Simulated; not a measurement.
An input for the program (NbB2):

Contents of run.py:

```python
import json

import ase.io
import numpy as np

import dft as az

atoms = ase.io.read("NbB2.cif")
atoms.info.pop("occupancy", None)

calculation = (
    az.Crystal.from_ase(atoms)
    .calculation()
    .kpoints(6, 6, 5)
    .functional("hse06")
    .pseudopotentials(kind="uspp", source="jth")
    .occupations(method="methfessel_paxton", width=0.1)
    .forces()
    .stress()
    .band_table(publish=True)
)
outcome = calculation.run(threads=2, events_out="events.jsonl")

report = outcome.report
for line in open("events.jsonl"):
    event = json.loads(line)
    if event["event"] == "scf_iter":
        d = event["data"]
        print(f"SCF {d['iter']:3d}  HF = {d['harris_foulkes_ev']:.6f} eV  dr2 = {d['dr2_ev']:.2e} eV")
    elif event["event"] in ("relax_step", "md_step"):
        d = event["data"]
        print(f"{event['event']} {d['step']:3d}  E = {d['lagrangian_ev']:.6f} eV")
np.set_printoptions(precision=5, suppress=True, linewidth=110)
print("converged:", report["converged"], "after", report["n_iterations"], "iterations")
print(f"free energy {report['free_energy_ev']:.6f} eV, Fermi level {report['fermi_energy_ev']:.4f} eV")
for key in ("band_edges_ev", "magnetization_mub", "site_moments_mub", "site_moments_nc_mub", "forces_ev_ang",
                "stress_gpa"):
    if report.get(key) is not None:
        print(key, np.array(report[key]), sep="\n")
```

Contents of NbB2.cif:

```cif
data_NbB2
_cell_length_a 3.08600000
_cell_length_b 3.08600000
_cell_length_c 3.30600000
_cell_angle_alpha 90.00000000
_cell_angle_beta 90.00000000
_cell_angle_gamma 120.00000000
_space_group_name_H-M_alt 'P1'
_space_group_name_Hall 'P 1'
_space_group_IT_number 1
loop_
_space_group_symop_operation_xyz
'x,y,z'
loop_
_atom_site_label
_atom_site_type_symbol
_atom_site_symmetry_multiplicity
_atom_site_Wyckoff_symbol
_atom_site_fract_x
_atom_site_fract_y
_atom_site_fract_z
_atom_site_occupancy
Nb1 Nb 1 a 0.0000000000 0.0000000000 0.0000000000 1
B1 B 1 a 0.6666666667 0.3333333333 0.5000000000 1
B2 B 1 a 0.3333333333 0.6666666667 0.5000000000 1
```

Potentials or basis: JTH PAW.

Command:

```bash
$ python run.py
```

**Question.** Does this run start?

**Answer.** The run stopped without a result. It printed:

Output:

```text
Traceback (most recent call last):
  File "run.py", line 16, in <module>
  [frames inside libraries left out]
dft.errors.InputError: .pseudopotentials('uspp'): not one of nc, nc_fr, paw, paw_fr, all_electron  [hamiltonian.pseudopotentials.kind]
```

Timing: the run behind this (3 atoms in its input) lasted 0.39 s of wall time on 2 threads of AMD EPYC 9R45 (Zen 5). The host was shared, so the time is rough. The program was a development build.
